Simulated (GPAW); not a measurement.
HfC:

```
Hf C
1.0
     0.00000    2.32500    2.32500
     2.32500    0.00000    2.32500
     2.32500    2.32500    0.00000
Hf C
1 1
Direct
  0.50000 0.50000 0.50000
  0.00000 0.00000 0.00000
```

| Item | Value |
| --- | --- |
| Program | GPAW 26.7.0 |
| Task | relaxation of cell and atoms |
| Functional | PBEsol |
| Dispersion | D3 |
| Potentials or basis | PAW data sets generated in the run's folder for this functional |
| Cutoff | 800 eV |
| Basis | pw |
| k mesh | 10 × 10 × 10 |
| Occupations | fermi-dirac, width 0.05 eV |
| Spin | no spin polarisation |

At the start: pressure -8.6 GPa; volume 12.57 Å³/atom.

**Question.** How do energy, volume and symmetry change on relaxing?

**Answer.** Over 3 steps the energy falls by 11.6 meV/atom and the volume is 12.12 Å³/atom (-3.6 %); space group Fm-3m (No. 225, to 0.05 Å).

The path:
| step | energy change (eV) | largest force (eV/Å) | pressure (GPa) | volume (Å³) |
| --- | --- | --- | --- | --- |
| 1 | 0.0000 | 0.0000 | -8.62 | 25.14 |
| 2 | -0.0153 | 0.0000 | -5.24 | 24.77 |
| 3 | -0.0231 | 0.0000 | 0.20 | 24.24 |

Final structure:
```xyz
2
Lattice="0.0000 2.2971 2.2971 2.2971 0.0000 2.2971 2.2971 2.2971 0.0000" Properties=species:S:1:pos:R:3 pbc="T T T"
Hf    2.2971    2.2971    2.2971
C     0.0000    0.0000    0.0000
```

Caveat: the real-space grid changes only in steps as the cell moves; pairwise dispersion overbinds metals, which lowers pressure and volume.

The PBEsol+D3 cell relaxation behind this (2 atoms in its input) took 89 s of wall time on one thread of Intel Xeon Platinum 8375C (Ice Lake). The host was shared with other jobs, which can slow a run.
